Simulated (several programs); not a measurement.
**What each method gives for FeS2 (Pa-3)**

Measured values to be reproduced:
- volume: 13.25 Å³ an atom (from the lattice constants; cubic cell edge; 300 K; a printed reference work on crystal structures and unit cells of minerals)

A 12-atom cell of FeS2 (Pa-3) from a materials database, relaxed with r2SCAN in the unnamed code, was computed with several methods. The symmetry is Pa-3 (No. 205, cubic); conventional cell a = 5.403 Å, 13.14 Å³ an atom. Around Fe lie 6 S at 2.26 Å; around S lie 1 S at 2.15 Å and 3 Fe at 2.26 Å. Calculated for a static, non-magnetic cell.

```yaml
crystal:
  lattice:
    - [5.40301, 0.00000, 0.00000]
    - [0.00000, 5.40301, 0.00000]
    - [0.00000, 0.00000, 5.40301]
  atoms:
    - { symbol: Fe, position: [0.00000, 0.50000, 0.50000] }
    - { symbol: Fe, position: [0.50000, 0.50000, 0.00000] }
    - { symbol: Fe, position: [0.50000, 0.00000, 0.50000] }
    - { symbol: Fe, position: [0.00000, 0.00000, 0.00000] }
    - { symbol: S, position: [0.38499, 0.11501, 0.88499] }
    - { symbol: S, position: [0.11501, 0.88499, 0.38499] }
    - { symbol: S, position: [0.88499, 0.38499, 0.11501] }
    - { symbol: S, position: [0.61501, 0.61501, 0.61501] }
    - { symbol: S, position: [0.38499, 0.38499, 0.38499] }
    - { symbol: S, position: [0.11501, 0.61501, 0.88499] }
    - { symbol: S, position: [0.88499, 0.11501, 0.61501] }
    - { symbol: S, position: [0.61501, 0.88499, 0.11501] }
```

Gaps and times are for a single point on this cell; volume and bulk modulus come from each method's own relaxation or energy curve at fixed shape, which is too stiff where a cell has free coordinates or axes. Times are rough, from shared hosts (AMD EPYC 7R43 64-Core Processor; Arm Neoverse V1), and each method has its own mesh and cell size. A double dagger marks a value from a curve with shape and coordinates held. A star marks a curve whose lowest point is an end point. PM7 (MOPAC), GFN1-xTB (tblite), GFN2-xTB (tblite) treat a cluster of cells at its zone centre, which samples few k points: where these miss a band edge, the gap comes out too large for that reason alone. Gaps from k meshes are read at a limited set of points (mesh, symmetry points, PBE's band edges), so each method's own least gap may be somewhat smaller. xTB and the PM methods were fitted mostly to molecules, and can miss a solid's gap by electronvolts. Minimal bases can be far off for gaps. Times of the plane-wave ladder aren't listed, since it ran on unlike processors and cards. The open d shell was run without spin, which may not be the ground state of these methods, hybrids least of all. d marks a direct gap, i an indirect one (no mark: not told apart), a dash a value that wasn't computed or didn't pass its checks.

```json
{"method": "PBEsol", "kind": "semilocal", "gap (eV)": "–", "own volume (Å³/atom)": "12.57", "bulk modulus (GPa)": "–", "atoms computed": "12", "processor time": "–"}
{"method": "light PBE (260 eV and a coarse mesh)", "kind": "light plane-wave", "gap (eV)": "0.60 i", "own volume (Å³/atom)": "–", "bulk modulus (GPa)": "–", "atoms computed": "12", "processor time": "2.8 s"}
{"method": "GFN1-xTB (tblite)", "kind": "tight binding", "gap (eV)": "0.69", "own volume (Å³/atom)": "12.80‡", "bulk modulus (GPa)": "135‡", "atoms computed": "cluster", "processor time": "–"}
{"method": "GFN2-xTB (tblite)", "kind": "tight binding", "gap (eV)": "1.05", "own volume (Å³/atom)": "–", "bulk modulus (GPa)": "–", "atoms computed": "cluster", "processor time": "–"}
{"method": "LDA", "kind": "semilocal", "gap (eV)": "0.56 i", "own volume (Å³/atom)": "12.30", "bulk modulus (GPa)": "–", "atoms computed": "12", "processor time": "–"}
{"method": "PBE/SZV (CP2K)", "kind": "small basis", "gap (eV)": "1.42 i", "own volume (Å³/atom)": "14.67*‡", "bulk modulus (GPa)": "150*‡", "atoms computed": "12", "processor time": "–"}
{"method": "PBE", "kind": "semilocal", "gap (eV)": "0.61 i", "own volume (Å³/atom)": "13.15", "bulk modulus (GPa)": "158‡", "atoms computed": "12", "processor time": "–"}
{"method": "r2SCAN", "kind": "semilocal", "gap (eV)": "0.91 i", "own volume (Å³/atom)": "13.14", "bulk modulus (GPa)": "159‡", "atoms computed": "12", "processor time": "–"}
{"method": "PBE/DZVP (CP2K)", "kind": "small basis", "gap (eV)": "0.58 i", "own volume (Å³/atom)": "13.23‡", "bulk modulus (GPa)": "159‡", "atoms computed": "12", "processor time": "–"}
{"method": "PM7 (MOPAC)", "kind": "semi-empirical", "gap (eV)": "5.12", "own volume (Å³/atom)": "–", "bulk modulus (GPa)": "–", "atoms computed": "cluster", "processor time": "–"}
{"method": "DDH-PBE0", "kind": "hybrid", "gap (eV)": "1.02 i", "own volume (Å³/atom)": "–", "bulk modulus (GPa)": "–", "atoms computed": "12", "processor time": "–"}
{"method": "PBE0", "kind": "hybrid", "gap (eV)": "2.96 d", "own volume (Å³/atom)": "–", "bulk modulus (GPa)": "–", "atoms computed": "12", "processor time": "–"}
{"method": "HSE06", "kind": "hybrid", "gap (eV)": "2.23 d", "own volume (Å³/atom)": "–", "bulk modulus (GPa)": "–", "atoms computed": "12", "processor time": "–"}
{"method": "r2SCAN0", "kind": "hybrid", "gap (eV)": "3.26 d", "own volume (Å³/atom)": "–", "bulk modulus (GPa)": "–", "atoms computed": "12", "processor time": "–"}
```

Volumes against r2SCAN's: PBEsol -4.3 %, LDA -6.4 %, PBE 0.0 %.

Runs without a result: GLLB-SC (GPAW) (single point).

Comparison with experiment:
- Volume, measured 13.25 Å³ an atom: PBEsol -5.1 %, LDA -7.2 %, PBE -0.8 %, r2SCAN -0.8 %.
The calculations are for a static lattice; samples hold vibrations, temperature and, in optical gaps, excitons. A measured value is shown where most reports agree with it, and only for the quantities listed.
